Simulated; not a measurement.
# NbN: properties at the relaxed cell

An exercise on one series of results from a longer session: the logs are not shown, and one member is left open.

Computed with an electronic-structure code (DFT PBE, scalar-relativistic, plane waves, PAW, unless a step's input says otherwise).

1 further run of the same task is left out (set aside as unsound or not needed).

### The system as given

It takes space group P6_3/mmc (No. 194, hexagonal). Conventional cell: a = 2.991 Å, b = 2.991 Å, c = 11.260 Å, α = 90.00°, β = 90.00°, γ = 120.00°. Around Nb (site symmetry 3m) lie 6 N at 2.21 to 2.25 Å. Around N (site symmetry -3m) lie 6 Nb at 2.21 Å. N (site symmetry -6m2) is surrounded by 6 Nb at 2.25 Å.

As a file:

```
CELL_PARAMETERS angstrom
2.99064 0.00000 0.00000
-1.49532 2.58997 0.00000
0.00000 0.00000 11.26031
ATOMIC_POSITIONS crystal
Nb 0.66667 0.33333 0.87793
Nb 0.33333 0.66667 0.12207
Nb 0.33333 0.66667 0.37793
Nb 0.66667 0.33333 0.62207
N 0.00000 0.00000 0.00000
N 0.00000 0.00000 0.50000
N 0.66667 0.33333 0.25000
N 0.33333 0.66667 0.75000
```

It goes back to an entry of the Materials Project.

It is the result of an earlier relaxation at this level (volume 10.90 Å³/atom; gap on the mesh: none (metal)).

Set-up of the first run:

The input, input.yaml:

```yaml
crystal:
  lattice:
    - [2.9604266262, 0.0, 0.0]
    - [-1.4802133131, 2.5638046643, 0.0]
    - [0.0, 0.0, 11.1465640626]
  atoms:
    - { symbol: Nb, position: [0.6666666667, 0.3333333333, 0.8779331822] }
    - { symbol: Nb, position: [0.3333333333, 0.6666666667, 0.1220668178] }
    - { symbol: Nb, position: [0.3333333333, 0.6666666667, 0.3779331822] }
    - { symbol: Nb, position: [0.6666666667, 0.3333333333, 0.6220668178] }
    - { symbol: "N", position: [0.0, 0.0, 0.0] }
    - { symbol: "N", position: [0.0, 0.0, 0.5] }
    - { symbol: "N", position: [0.6666666667, 0.3333333333, 0.25] }
    - { symbol: "N", position: [0.3333333333, 0.6666666667, 0.75] }
basis:
  ecutwfc: 420
kpoints:
  mp_grid: { grid: [15, 15, 4] }
hamiltonian:
  xc: pbe
scf:
  occupations: { method: gaussian, width: 0.1 }
output:
  forces: true
  stress: true
  eigenvalues: true
relax:
  adjacent_minimum: "off"
  f_tol: 0.01
  max_steps: 30
  cell: { stress_tol: 0.1, fix: [volume] }
```

Launch:

```
$ dft run input.yaml --threads 2 --pin off --max-ram 5120MiB --backend cpu --events-out ev --progress --plain --runs-dir out
```

Steps of the session up to this table: Point at V/V0 = 0.97; Volume × 1.03; Point at V/V0 = 0.94; The cell scaled to 1.06 of its volume; Volume × 0.91; Volume × 1.10; Volume × 0.88.

One table of the session follows, with a row left open; its other results are not shown here.

It belongs to the step «Fit of the equation of state». 

```
volume (Å³/atom)  energy above the lowest point (meV/atom)  pressure (GPa)
           9.594                                     183.8           50.55
           9.921                                      97.3           34.70
          10.248                                         ?               ?
          10.575                                       9.5            9.76
          10.902                                       0.0            0.00
          11.229                                       8.9           -8.29
          11.556                                      30.8          -14.23
          11.993                                      77.6          -20.99
```

**Question.** Estimate the row for volume (Å³/atom) = 10.248.

Worked estimate for «energy above the lowest point (meV/atom)». A straight line through the neighbours (9.921, 97.3) and (10.575, 9.5) gives 97.3 + (9.5 − 97.3) × (10.248 − 9.921) / (10.575 − 9.921) = 53.4; a parabola fitted to 4 rows on both sides gives 40.6.

**Answer.** energy above the lowest point (meV/atom): 40.7; pressure (GPa): 21.23. In «energy above the lowest point (meV/atom)» the line misses by +12.7 and the parabola by -0.1.

Wall time of the runs with 8 atoms in the input, where recorded: PBE fixed-volume relaxation (7 runs), 31 s to 2.1 min each; PBE cell relaxation, 49 s. They ran on 2 threads of Intel Xeon at 2.6 GHz (Ice Lake). The times give a sense of scale, and aren't a controlled comparison. The hosts were shared, so the times are rough. The program was a development build.
